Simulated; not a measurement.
The system is InRh.

```
In Rh
1.0
     3.19600    0.00000    0.00000
     0.00000    3.19600    0.00000
     0.00000    0.00000    3.19600
In Rh
1 1
Cartesian
  1.5980 1.5980 1.5980
  0.0000 0.0000 0.0000
```

Base run:

| Quantity | Value |
| --- | --- |
| Program | unnamed code |
| Functional | BLYP |
| Potentials or basis | built-in PAW |
| Cutoff | 420 eV (not typed: the program's choice for these potentials) |
| k mesh | 8 × 8 × 8 |
| Occupations | fermi-dirac, width 0.05 eV |
| Spin | no spin polarisation |

Its results: band gap on the k mesh none (metal or under the smearing width); pressure 15.0 GPa.

Question: The run is repeated on the same cell with these changes: functional from BLYP to r2SCAN; cutoff from 420 eV (not typed: the program's choice for these potentials) to 500 eV (not typed: the program's choice for these potentials). What comes out?

Answer: Band gap on the k mesh none (metal or under the smearing width); pressure 1.3 GPa.

Caveats: spin-orbit coupling is left out, which moves the levels of the heavy elements; the PAW data sets come from PBE, with cores solved anew for the run's functional, which leaves a small shift of forces and pressure; so large a pressure means that the cell lies far from this level's equilibrium, or that cutoff or potentials fall short (some runs).

Wall times with 2 atoms in the input: BLYP band structure, 3.8 s; r2SCAN band structure, 6.9 s. They ran on 2 threads of Intel Xeon at 2.5 GHz (Skylake/Cascade Lake). Launch command: `dft run input.yaml --threads 2 --pin off --max-ram 5632MiB --backend cpu --events-out ev --progress --plain --runs-dir out`. Each time covers all that its run computed. The hosts were shared, so the times are rough. The program was a development build.
